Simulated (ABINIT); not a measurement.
The system is AlAs.

```xyz
2
Lattice="0.0000 2.8304 2.8304 2.8304 0.0000 2.8304 2.8304 2.8304 0.0000" Properties=species:S:1:pos:R:3 pbc="T T T"
As    4.2456    4.2456    4.2456
Al    0.0000    0.0000    0.0000
```

Base run:

```yaml
Program: ABINIT 10.8.3 (patched build)
Functional: rPW86PBE
Potentials_or_basis: JTH PAW PBE v2.0 sp
Cutoff: 544 eV
k_mesh: 8 × 8 × 8
Occupations: fermi-dirac, width 0.05 eV
Spin: no spin polarisation
```

Its results: band gap on the k mesh 1.57 eV, indirect (least direct gap 2.01 eV); pressure 4.8 GPa.

Problem. The run is repeated on the same cell with these changes: functional from rPW86PBE to WC. What comes out?

Solution. Band gap on the k mesh 1.31 eV, indirect (least direct gap 1.94 eV); pressure 0.8 GPa.

Caveats: the PAW data sets were made with another functional, which shifts forces and pressure a little; this set keeps more shells in the core, which shifts pressures and gaps.

Wall time of the runs with 2 atoms in the input: rPW86PBE band structure, 18 s on one thread of AMD EPYC 9R45 (Zen 5); WC band structure, 35 s on one thread of Arm Neoverse V1. The times give a sense of scale, and aren't a controlled comparison. The hosts were shared with other jobs.
